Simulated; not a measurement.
AlN: B interstitial

Computed with DFT PBE, scalar-relativistic, plane waves, PAW. Run with 420 eV cutoff, 4×4×4 k-mesh, Gaussian smearing of 0.01 eV, collinear spin in charge 0, +2 alone.

Host crystal, relaxed:

```
CELL_PARAMETERS angstrom
0.00000 2.20159 2.20159
2.20159 0.00000 2.20159
2.20159 2.20159 0.00000
ATOMIC_POSITIONS crystal
Al 0.00000 0.00000 0.00000
N 0.75000 0.75000 0.75000
```

Supercell of 16 atoms, rows in host cell vectors: 0 -2 2; 0 0 2; -2 0 2. Atoms relax at the host's cell, keeping the symmetry that the supercell leaves at the site. The cell is small, so energies carry finite-size errors of tenths of an eV. The host's Kohn–Sham gap is 3.31 eV. Atoms are taken from and returned to the elements' standard states. Charged cells are corrected for image charges with the computed static dielectric tensor (mean 8.7) and aligned with the host's potential at far atoms (alignment terms reach 0.79 eV; the program doubts the alignment in some charges, where it is up to 0.79 eV). No band-filling term is added, and the Fermi level counts from the host's valence band top.

Starting moments were lost in some runs.

Defect: B interstitial at (0.250, 0.250, 0.250) of the host cell.

(1) What is the formation energy of the neutral defect?

(2) Does the neutral defect carry a moment, and how do its surroundings relax?

(3) Charges +2, +1, 0 were computed. Which is stable where in the gap?

Answers

(1) 9.99 eV.

(2) It changes the cell's moment by 0.59 μB (a fraction, from partly filled bands). The nearest neighbours before are 4 Al at 1.91 Å, 6 N at 2.20 Å; after relaxation the atoms near the site are 4 Al at 1.98 Å, 6 N at 2.25 Å; the largest move is 0.07 Å.

(3) Among the charges computed the stable one is +2 at the valence band top, changing to +1 at 1.31 eV, changing to 0 at 3.04 eV. In charge +2, 0 the cell has partly filled bands: a level of the defect may be part filled, the carrier may sit in the host's bands, or levels may cross between the k points, so transitions that involve it are doubtful. Without the alignment that the program doubts, the level (+1/0) would lie at 3.56 eV, outside the gap, so these runs don't decide whether the defect changes charge there. Other sites of the defect weren't tried. Levels between neighbouring charges: (+2/+1) 1.31 eV, (+1/0) 3.04 eV.

Timing: 7 of the runs behind this took 0.82 to 36 s of wall time each (median 4 s), on 1 to 8 threads of Arm Neoverse V1 (where recorded). Among them: PBE single point (16 atoms), 3.3 s on 4 threads; PBE relaxation (3 runs, 17 atoms), 11 to 36 s each on 4 threads. Launch command of the longest: `dft run input.yaml --threads 4 --pin off --max-ram 8192MiB --backend cpu --events-out ev --progress --plain --runs-dir out`. This isn't a like-for-like benchmark. Some machines were shared, and the program was a development build.
